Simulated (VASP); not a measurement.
# HRh (Fm-3m) in VASP: notebook, part 2 of 2

VASP 6.6.1. Earlier steps stand in the parts before.

## (3) Single point, PBE

The input, INCAR:

```
PREC     = Accurate       # precision mode
ENCUT    = 520            # plane-wave cutoff, eV
EDIFF    = 1E-7           # SCF threshold, eV
ISMEAR   = 0              # smearing method
SIGMA    = 0.15           # smearing width, eV
LREAL    = False          # projectors in reciprocal space
LASPH    = True           # aspherical terms in the spheres
NELM     = 100            # most SCF steps
ALGO     = Normal         # electronic algorithm
ISIF     = 2              # what is computed and relaxed
LWAVE    = False          # write WAVECAR
LCHARG   = True           # write CHGCAR
GGA      = PE             # functional
LELF     = True           # ELF
LVHAR    = True         
NBANDS   = 15             # bands
```

The input, KPOINTS:

```
Automatic mesh
0
Gamma
  22 22 22
```

The input, POSCAR:

```
HRh
1.0
    0.0000000000      2.0124788818      2.0124788818
    2.0124788818      0.0000000000      2.0124788818
    2.0124788818      2.0124788818      0.0000000000
H Rh
1 1
Direct
    0.5000000000      0.5000000000      0.5000000000
    0.0000000000      0.0000000000      0.0000000000
```

Potentials or basis: VASP PAW PBE potentials, release 64 (H, Rh_pv).

Run with:

```
cat potpaw_PBE.64/H/POTCAR potpaw_PBE.64/Rh_pv/POTCAR > POTCAR
mpirun -np 1 vasp_std > vasp.out
```

OUTCAR:

```text
PREC = Accurate
   ENCUT = 520
   EDIFF = 1E-7
   ISMEAR = 0
   LREAL = False
   LASPH = True
   NELM = 100
   ISIF = 2
   GGA = PE

 ion  position               nearest neighbor table
   1  0.500  0.500  0.500-   2 2.01   2 2.01   2 2.01   2 2.01   2 2.01   2 2.01
   2  0.000  0.000  0.000-   1 2.01   1 2.01   1 2.01   1 2.01   1 2.01   1 2.01

  LATTYP: Found a face centered cubic cell.
 ALAT       =     4.0249577636

  Lattice vectors:

 A1 = (   0.0000000000,   2.0124788818,   2.0124788818)
 A2 = (   2.0124788818,   0.0000000000,   2.0124788818)
 A3 = (   2.0124788818,   2.0124788818,   0.0000000000)

Analysis of symmetry for initial positions (statically):
=====================================================================
 Subroutine PRICEL returns:
 Original cell was already a primitive cell.

 Routine SETGRP: Setting up the symmetry group for a
 face centered cubic supercell.

 Subroutine GETGRP returns: Found 48 space group operations
 (whereof 48 operations were pure point group operations)
 out of a pool of 48 trial point group operations.

The static configuration has the point symmetry O_h .

Analysis of symmetry for dynamics (positions and initial velocities):
[... 179 lines left out ...]
     10      22.1124      0.00000
     11      25.7416      0.00000
     12      27.5586      0.00000
     13      27.5586      0.00000
     14      27.5586      0.00000
[... 401 lines left out ...]
      2     -35.6041      2.00000
      3     -35.5975      2.00000
      4       4.7148      2.00000
      5       5.3864      2.00000
      6       7.5774      2.00000
      7       7.6020      2.00000
      8      10.6490      1.38950
      9      10.7888      0.41826
     10      16.6652      0.00000
     11      20.5795      0.00000
     12      28.6145      0.00000
     13      29.1122      0.00000
     14      31.9904      0.00000
     15      33.6960      0.00000

 [... further k-points ...]

------------------------ aborting loop because EDIFF is reached ----------------------------------------

  FORCE on cell =-STRESS in cart. coord.  units (eV):
  Direction    XX          YY          ZZ          XY          YZ          ZX
  --------------------------------------------------------------------------------------
  -------------------------------------------------------------------------------------
  Total        0.2637514      0.2637514      0.2637514      0.0000000      0.0000000     -0.0000000
  in kB       25.9227640     25.9227640     25.9227640      0.0000000      0.0000000     -0.0000000
  external PRESSURE =      25.9227640 kB  Pullay stress =       0.0000000 kB

 VOLUME and BASIS-vectors are now :
 -----------------------------------------------------------------------------
  energy-cutoff  :      520.00
  volume of cell :       16.30
      direct lattice vectors                 reciprocal lattice vectors
     0.000000000  2.012478882  2.012478882    -0.248449812  0.248449812  0.248449812
     2.012478882  0.000000000  2.012478882     0.248449812 -0.248449812  0.248449812
     2.012478882  2.012478882  0.000000000     0.248449812  0.248449812 -0.248449812

 POSITION                                       TOTAL-FORCE (eV/Angst)
 -----------------------------------------------------------------------------------
      2.01248      2.01248      2.01248         0.000000      0.000000     -0.000000
      0.00000      0.00000      0.00000        -0.000000     -0.000000      0.000000
 -----------------------------------------------------------------------------------
    total drift:                                0.000000     -0.000000     -0.000000

  FREE ENERGIE OF THE ION-ELECTRON SYSTEM (eV)
  ---------------------------------------------------
  free  energy   TOTEN  =       -10.5418805542 eV

  energy  without entropy=      -10.5154375911  energy(sigma->0) =      -10.52865907
```

OSZICAR:

```text
N       E                     dE             d eps       ncg     rms          rms(c)
DAV:   1     0.124891933319E+03    0.12489E+03   -0.93310E+03  9870   0.116E+03
DAV:   2    -0.919561975255E+01   -0.13409E+03   -0.12728E+03 11016   0.334E+02
DAV:   3    -0.110376551392E+02   -0.18420E+01   -0.18386E+01 12108   0.426E+01
DAV:   4    -0.110444958128E+02   -0.68407E-02   -0.68403E-02 12017   0.267E+00
DAV:   5    -0.110445573741E+02   -0.61561E-04   -0.61558E-04 12269   0.226E-01    0.119E+01
DAV:   6    -0.105506430316E+02    0.49391E+00   -0.83012E-01 10834   0.123E+01    0.470E+00
DAV:   7    -0.105440027292E+02    0.66403E-02   -0.31859E-02 11114   0.138E+00    0.253E+00
DAV:   8    -0.105419343202E+02    0.20684E-02   -0.37193E-03 11436   0.763E-01    0.120E-01
DAV:   9    -0.105418877811E+02    0.46539E-04   -0.15561E-04 11562   0.153E-01    0.299E-02
DAV:  10    -0.105418814653E+02    0.63158E-05   -0.70992E-06 10942   0.273E-02    0.493E-03
DAV:  11    -0.105418804805E+02    0.98486E-06   -0.10047E-06 11933   0.729E-03    0.311E-03
DAV:  12    -0.105418805542E+02   -0.73690E-07   -0.25586E-08  6320   0.202E-03
   1 F= -.10541881E+02 E0= -.10528659E+02  d E =-.264430E-01
```

stdout:

```text
POSCAR found type information on POSCAR H Rh
 POSCAR found :  2 types and       2 ions
 scaLAPACK will be used
 LDA part: xc-table for (Slater+PW92), standard interpolation
 POSCAR, INCAR and KPOINTS ok, starting setup
 FFT: planning ... GRIDC
 FFT: planning ... GRID_SOFT
 FFT: planning ... GRID
 WAVECAR not read
 entering main loop
```

Wall time 37 s (1 thread of Intel Xeon Platinum 8488C (Sapphire Rapids), shared host); peak memory 0.2 GiB.

What came out:

```yaml
Free_energy: -10.5419 eV
Pressure: 2.6 GPa
Band_gap_on_the_k_mesh: none (metal or under the smearing width)
```
